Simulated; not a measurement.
Pressure coefficients of C

Space group Fd-3m:1 (No. 227). a = 3.561 Å, b = 3.561 Å, c = 3.561 Å, α = 90.00°, β = 90.00°, γ = 90.00°
```
atom  site  symmetry       x       y       z
   C    8b      -43m  0.0000  0.0000  0.5000
```

The runs use the primitive cell with vectors (0.000, 1.780, 1.780), (1.780, 0.000, 1.780), (1.780, 1.780, 0.000) Å, to which the k mesh refers.

It takes space group Fd-3m (No. 227, cubic). Conventional cell: a = 3.561 Å, b = 3.561 Å, c = 3.561 Å, α = 90.00°, β = 90.00°, γ = 90.00°. Around C (site symmetry -43m) lie 4 C at 1.54 Å.

Structure from Materials Project entry mp-66 (possibly hypothetical), not relaxed further.

Computed with an electronic-structure code, DFT, r2SCAN, all-electron LAPW, scalar-relativistic.

The runs use a Γ-centred 14×14×14 k mesh, Fermi–Dirac smearing of 0.03 eV, basis error target 0.5 meV/atom, no spin polarisation.

The cell is scaled evenly with fractional coordinates held. Semilocal gaps are too small, but their slopes carry over better.

| V/V(cell) | P (GPa) | gap on the k mesh (eV) |
| --- | --- | --- |
| 0.9700 | 14.12 | 4.429 |
| 1.0000 | -0.37 | 4.357 |
| 1.0300 | -12.96 | 4.288 |
| 1.0600 | -23.90 | 4.222 |

From the rows at 0.9700 and 1.0300, what is the bulk modulus at the cell's volume?

B = −ΔP/Δln V = −[(-12.96) − (14.12)]/0.06002 = 451.2 GPa.

What are the gap's volume deformation potential and pressure coefficient?

dEg/dln V = (4.288 − 4.429)/0.06002 = -2.35 eV, and dEg/dP = −(dEg/dln V)/B = 5.2 meV/GPa: pressure widens the gap.

Predict the row at V/V(cell) = 0.9405. How far is a linear estimate of P off?

P = 30.50 GPa, gap 4.503 eV. The linear estimate P(cell) − B ln(V/V(cell)) = 27.31 GPa misses by 3.19 GPa, since the modulus grows under compression.

Run times: 5 timed runs behind this (inputs of 2 atoms) took 5.9 to 8.7 s of wall time each (median 6.1 s), on one thread (processor not recorded). Launch command: `dft run input.yaml --threads 1 --pin off --max-ram 2048MiB --backend cpu --events-out ev --progress --plain --runs-dir out`. The program was a development build.
